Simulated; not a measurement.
**Computed properties of TaNO (C2/m)**

All numbers come from a PAW code. Non-magnetic throughout; all numbers are computed.

Structure: TaNO (C2/m) from a database of computed structures, at its r2SCAN minimum. Ta is surrounded by 3 O at 1.92–1.97 Å and 3 N at 1.95–2.21 Å; Ta is surrounded by 4 N at 1.91–2.21 Å and 2 O at 1.91–2.34 Å; N is surrounded by 4 Ta at 2.04–2.21 Å; N is surrounded by 3 Ta at 1.91–2.21 Å; O is surrounded by 2 Ta at 1.91–1.92 Å; O is surrounded by 3 Ta at 1.97–2.34 Å.

Space group C2/m (No. 12). a = 13.062 Å, b = 3.857 Å, c = 6.722 Å, α = 90.00°, β = 107.68°, γ = 90.00°
```tsv
atom	site	symmetry	x	y	z
Ta	4i	m	0.1023	0.5000	0.2078
Ta	4i	m	0.3115	0.0000	0.1951
N	4i	m	0.2586	0.5000	0.1476
N	4i	m	0.4457	0.0000	0.1370
O	4i	m	0.1403	0.5000	0.5065
O	4i	m	0.3649	0.5000	0.7892
```

On this one geometry the levels give:

| level | k mesh | gap (eV) | kind | edges | least direct gap (eV) |
| --- | --- | --- | --- | --- | --- |
| PBE+SOC | 8×8×4 | 2.28 | indirect | Γ–C (0.61) → (0.135, 0.135, 0.198) | 2.47 |
| r2SCAN | 8×8×4 | 2.64 | indirect | Γ–C (0.61) → (0.135, 0.135, 0.198) | 2.88 |
| HSE06 | 4×4×2 | 3.40 | indirect | Γ–C (0.61) → (0.135, 0.135, 0.198) | 3.66 |
| PBE0 | 4×4×2 | 4.12 | indirect | Γ–C (0.61) → (0.135, 0.135, 0.198) | 4.39 |

Wave cutoffs: 420 eV, 500 eV (r2SCAN).
Points off the special ones are mesh points or PBE's searched band edges, reused at the other levels. PBE's own run along the path (2.29 eV) came before the search for the edges and missed one, so it isn't listed.

With HSE06 the valence top lies at Γ–C (0.61 of the way from Γ) and the conduction bottom at k = (0.135, 0.135, 0.198), 3.40 eV higher; the smallest vertical gap, at Y₂, is 3.66 eV.

All these functionals give a gap of the same kind, indirect.

On the PBEsol cell (a = 13.043 Å, b = 3.860 Å, c = 6.693 Å, β = 107.6°), with PBEsol: The zone-centre optical frequencies run from 68 to 948 cm⁻¹, none imaginary (the rest of the zone wasn't tested). With the long-range field the highest mode reaches 1015 cm⁻¹. By the program's warning the force constants, and with them frequencies and ε⁰, aren't converged on this mesh. The clamped-ion dielectric constant comes out as a tensor with principal values 6.93, 7.29, 8.27. With the ions relaxed, ε⁰ is a tensor with principal values 33.3, 34.5, 41.2. Born charges, averaged over directions: Ta +7.09 to +7.55, N -3.97 to -3.83, O -3.49 to -3.34 e. The program notes that the ground state's band table doesn't vouch for all the bands that the response reads.

Only the levels marked +SOC include spin-orbit coupling.

Coordinates of k points refer to the reciprocal vectors of the primitive cell of the runs.

The meshes of the hybrids are coarse, so their gaps aren't converged to the digits shown.

Run times: 9 timed runs behind this took 16 to 95 s of wall time each (median 22 s), on one NVIDIA H100 GPU, with 2 threads of AMD EPYC 7R13 (Zen 3). Among them: PBE relaxation (12 atoms), 16 s; r2SCAN single point (12 atoms), 17 s; PBEsol relaxation (12 atoms), 22 s; r2SCAN relaxation (12 atoms), 31 s; HSE06 single point (12 atoms), 69 s; PBEsol phonon run, 95 s. The times give a sense of scale, and aren't a controlled comparison. The hosts were shared, and the program was a development build.
